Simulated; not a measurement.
# SnSe2: the effect of functional

The system is SnSe2.

```
CELL_PARAMETERS angstrom
3.81100 0.00000 0.00000
-1.90550 3.30042 0.00000
0.00000 0.00000 6.13600
ATOMIC_POSITIONS crystal
Sn 0.00000 0.00000 0.00000
Se 0.66667 0.33333 0.75100
Se 0.33333 0.66667 0.24900
```

Alike in all runs:

| Property | Result |
| --- | --- |
| Program | unnamed code |
| Task | band structure |
| Potentials or basis | all-electron LAPW, scalar-relativistic |
| Basis error allowed | 0.002 eV/atom |
| k mesh | 8 × 8 × 5 |
| Occupations | fermi-dirac, width 0.05 eV |
| Spin | no spin polarisation |

```tsv
functional	cutoff	gap on the mesh (eV)	pressure (GPa)	largest force (eV/Å)
PBEsol	239 eV (chosen from the basis error)	0.74	2.5	0.60
LDA	240 eV (chosen from the basis error)	0.68	0.8	0.48
r2SCAN	239 eV (chosen from the basis error)	?	?	?
```

Q: What does the run with functional r2SCAN give?

A: gap on the mesh 1.10 eV; pressure 3.6 GPa; largest force 0.52 eV/Å.

Caveats: spin-orbit coupling is left out, which moves the levels of the heavy elements; this functional lacks dispersion, which binds the layers, so the pressure and a relaxed spacing across them are unreliable (some runs).

A k mesh can miss the band edges.

Runs at the PBE level aren't shown here.

Wall-clock times with 3 atoms in the input: LDA band structure, 9.9 s on 2 threads of Intel Xeon 6975P-C (Granite Rapids); PBEsol band structure, 34 s on 2 threads of AMD EPYC 7R43 (Zen 3); r2SCAN band structure, 44 s on 2 threads of AMD EPYC 7R43 (Zen 3). The times give a sense of scale, and aren't a controlled comparison. The hosts were shared with other jobs. The program was a development build.
